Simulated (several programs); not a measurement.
## What each method gives for K3OCl (Pm-3m)

K3OCl (Pm-3m) from a database structure, relaxed with r2SCAN in the unnamed code, was computed with several methods. It is cubic, Pm-3m (No. 221); conventional cell a = 5.138 Å, 27.13 Å³ an atom. K is surrounded by 2 O at 2.57 Å and 4 Cl at 3.63–3.64 Å; Cl is surrounded by 12 K at 3.63–3.64 Å; O is surrounded by 6 K at 2.57 Å. (Simulation; spin polarisation is off.)

```xyz
5
Lattice="5.1381 0.0000 0.0204 0.0000 5.1382 0.0000 -0.0205 0.0000 5.1382" Properties=species:S:1:pos:R:3 pbc="T T T"
K     0.0624    0.0000    2.5696
K     0.0528    2.5691    5.1390
K     2.6433    0.0000    0.0099
Cl    2.6355    2.5691    2.5792
O     0.0746    0.0000    0.0005
```

Gaps and times are for a single point on this cell; volume and bulk modulus come from each method's own relaxation or energy curve at fixed shape. Times are rough, from shared hosts (Arm Neoverse N1; Arm Neoverse V1), and each method has its own mesh and cell size. A dagger marks a closed or tiny gap in a crystal that DFT finds insulating: a failure of the method or a wrong SCF state. PM6 (MOPAC), PM7 (MOPAC), GFN1-xTB (tblite) treat a cluster of cells at its zone centre, which samples few k points: where these miss a band edge, the gap comes out too large for that reason alone. Gaps from k meshes are read at a limited set of points (mesh, symmetry points, PBE's band edges), so each method's own least gap may be somewhat smaller. xTB and the PM methods were fitted mostly to molecules, and can miss a solid's gap by electronvolts. Minimal bases can be far off for gaps. Times are withheld (a dash); the meshes of hybrids and Hartree-Fock don't converge their gaps to the digits shown. GLLB-SC's gap includes the derivative discontinuity. d marks a direct gap, i an indirect one (no mark: not told apart), a dash a value that wasn't computed or didn't pass its checks.

| method | kind | gap (eV) | own volume (Å³/atom) | bulk modulus (GPa) | atoms computed | processor time |
| --- | --- | --- | --- | --- | --- | --- |
| PBEsol | semilocal | – | 26.86 | – | 5 | – |
| PM7 (MOPAC) | semi-empirical | 10.01 | – | – | cluster | – |
| PM6 (MOPAC) | semi-empirical | 9.24 | – | – | cluster | – |
| GFN1-xTB (tblite) | tight binding | 0.00† | – | – | cluster | – |
| light PBE (260 eV, its own mesh) | light plane-wave | 0.96 d | – | – | 5 | 2.1 s |
| PBE/SZV (CP2K) | small basis | 0.00† | – | – | 5 | – |
| PBE | semilocal | 1.03 d | 28.46 | 20 | 5 | – |
| PBE/DZVP (CP2K) | small basis | 0.96 d | 28.47 | 20 | 5 | – |
| LDA | semilocal | 0.82 d | 24.92 | – | 5 | – |
| r2SCAN | semilocal | 1.43 d | 27.13 | 23 | 5 | – |
| GLLB-SC (GPAW) | model potential | 4.75 | – | – | 5 | – |
| LC-ωPBE | hybrid | 7.59 d | – | – | 5 | – |
| HSE06 | hybrid | 2.25 d | – | – | 5 | – |
| PBE0 | hybrid | 2.98 d | – | – | 5 | – |
| DDH-PBE0 | hybrid | 3.92 d | – | – | 5 | – |

Against HSE06 (2.25 eV) and with closed or daggered gaps left aside, the nearest gap at the points sampled is that of PBE0 (+0.73 eV) and the farthest that of PM7 (MOPAC) (+7.76 eV). HSE06 is only a yardstick of convenience, and nearness to it can be luck.

Volumes against r2SCAN's: PBEsol -1.0 %, PBE +4.9 %, PBE/DZVP (CP2K) +5.0 %, LDA -8.1 %.

Runs without a result: GFN2-xTB (tblite) (single point).
